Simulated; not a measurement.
Be3N2:

```xyz
5
Lattice="2.7002 0.0000 0.0000 -1.3501 2.3385 0.0000 0.0000 0.0000 4.4723" Properties=species:S:1:pos:R:3 pbc="T T T"
N     1.3501    0.7795    1.1312
N     0.0000    1.5590    3.3411
Be    0.0000    1.5590    1.5670
Be    1.3501    0.7795    2.9054
Be    0.0000    0.0000    0.0000
```

The cell comes from a database or a generator and needn't be the stable form of this composition.

The cell isn't the ideal one: volume scaled by 0.88.

| Property | Result |
| --- | --- |
| Program | unnamed code |
| Task | relaxation of cell and atoms |
| Functional | LDA |
| Potentials or basis | built-in PAW |
| Cutoff | 420 eV (not typed: the program's choice for these potentials) |
| k mesh | 11 × 11 × 6 |
| Occupations | gaussian, width 0.05 eV |
| Spin | no spin polarisation |

At the start: volume 5.65 Å³/atom.

**Question.** How do energy, volume and symmetry change on relaxing?

**Answer.** It ends after 8 steps and the volume is 6.13 Å³/atom (+8.6 %); space group P-3m1 (No. 164, to 0.05 Å).

The path:
```
step  energy change (eV)  largest force (eV/Å)  volume (Å³)
   1              0.0000                0.4295        28.24
   2             -0.1098                0.2400        29.21
   3             -0.1581                0.0396        30.46
   4             -0.1581                0.0088        30.56
   5             -0.1580                0.0067        30.58
   6             -0.1746                0.0050        30.58
   7             -0.1743                0.0035        30.67
   8             -0.1747                0.0034        30.67
```

Final structure:
```
CELL_PARAMETERS angstrom
2.77944 0.00000 0.00000
-1.38972 2.40707 0.00000
0.00000 0.00000 4.58387
ATOMIC_POSITIONS crystal
N 0.66667 0.33333 0.25263
N 0.33333 0.66667 0.74737
Be 0.33333 0.66667 0.35144
Be 0.66667 0.33333 0.64856
Be 0.00000 0.00000 0.00000
```

Caveat: the plane-wave basis is chosen anew once the cell has moved, so the energies of steps on either side of that aren't comparable; the pressure holds a Pulay correction of +0.7 GPa for the finite cutoff; the PAW data sets come from PBE, with cores solved anew for the run's functional, which leaves a small shift of forces and pressure.

The LDA cell relaxation behind this (5 atoms in its input) took 7.8 s of wall time on 2 threads of Arm Neoverse V2, with a peak memory of 0.31 GiB. Launch command: `dft run input.yaml --threads 2 --pin off --max-ram 5632MiB --backend cpu --events-out ev --progress --plain --runs-dir out`. The host was shared with other jobs. The program was a development build.
